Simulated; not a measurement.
Theory: DFT PBE, scalar-relativistic, plane waves, PAW. Settings: cutoff 420 eV, Γ-centred meshes spaced at most about 0.3 Å⁻¹, and about 0.25 Å⁻¹ or finer for metals (2π included), Gaussian smearing. No spin polarisation.

Temperature and zero-point effects are left out.

Compare these two cells of YC2, each relaxed at this level.

1. Space group P4_2/mnm (No. 136), tetragonal, a = 4.286 Å, c = 5.019 Å. Y is surrounded by 2 C at 2.39 Å and 4 C at 2.59 Å; C is surrounded by 1 C at 1.29 Å, 1 Y at 2.39 Å and 2 Y at 2.59 Å.

2. Space group Immm (No. 71), orthorhombic, a = 3.715 Å, b = 4.702 Å, c = 5.022 Å. Y has 8 C at 2.52–2.59 Å; C is surrounded by 1 C at 1.30 Å and 4 Y at 2.52–2.59 Å.

Question: Which form is favoured at zero pressure, and by what margin per atom?

Answer: Cell 2 is lower, by 45 meV/atom. Cell 1 has space group P4_2/mnm (No. 136), 15.4 Å³/atom and no gap on its mesh; cell 2 has space group Immm (No. 71), 14.6 Å³/atom and no gap. Counting C atoms around Y (those within 1.25 times the shortest such distance or 1.15 times the sum of covalent radii, 1.27 where that leaves under three), cell 1 has Y 6 and cell 2 has Y 8. Cell 1 and cell 2 both hold C–C pairs. The denser one is the lower, and pressure would at first widen the difference. Both come from invented guesses. The lowest form computed isn't among them: it has the CaC2 type, space group I4/mmm (No. 139), 14.0 Å³/atom, is reached from a cell as deposited in COD and lies 81 meV/atom below the best shown.

Cells relaxed within their symmetry can be saddle points. Some types were kept out of the candidates beforehand, so the set may lack a known form.
